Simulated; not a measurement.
# MgTl (Pm-3m)

The calculation used DFT PBEsol, scalar-relativistic, plane waves, PAW.

Plane waves to 420 eV, a k mesh through Γ of 12×12×12 on the computed 2-atom cell and Gaussian smearing (0.10 eV); no spin polarisation.

The structure is relaxed at this level of theory with its symmetry kept. Whether it is the stable form of this composition wasn't checked.

```yaml
crystal:
  lattice:
    - [3.62248, 0.00000, 0.00000]
    - [0.00000, 3.62248, 0.00000]
    - [0.00000, 0.00000, 3.62248]
  atoms:
    - { symbol: Mg, position: [0.00000, 0.00000, 0.00000] }
    - { symbol: Tl, position: [0.50000, 0.50000, 0.50000] }
```

| Property | Result |
| --- | --- |
| Space group | Pm-3m (No. 221) |
| Volume per atom | 23.77 Å³ |
| Formation energy from the elements' standard states (uncorrected) | -0.086 eV/atom |
| Kohn–Sham band gap | none (metal) |
| Density of states at the Fermi level | 0.73 states/eV per cell |
| Löwdin character within 0.5 eV of the Fermi level | Tl 6p 67 %, Mg 3s 13 %, Tl 6s 12 %, unprojected 8 % |
| Bulk modulus | 40 GPa |
| Its pressure derivative | 5.3 |
| Bader charges (e) | Mg (1 in the cell) 1.29, Tl (1 in the cell) -1.29 |

Spin-orbit coupling is left out, which matters for the bands of heavy elements.

Run times: 8 of the runs behind this (inputs of 2 atoms) took 0.89 to 23 s of wall time each (median 3.2 s), on 1 to 4 threads of Arm Neoverse V1 (where recorded). Some hosts were shared with other jobs. The program was a development build.
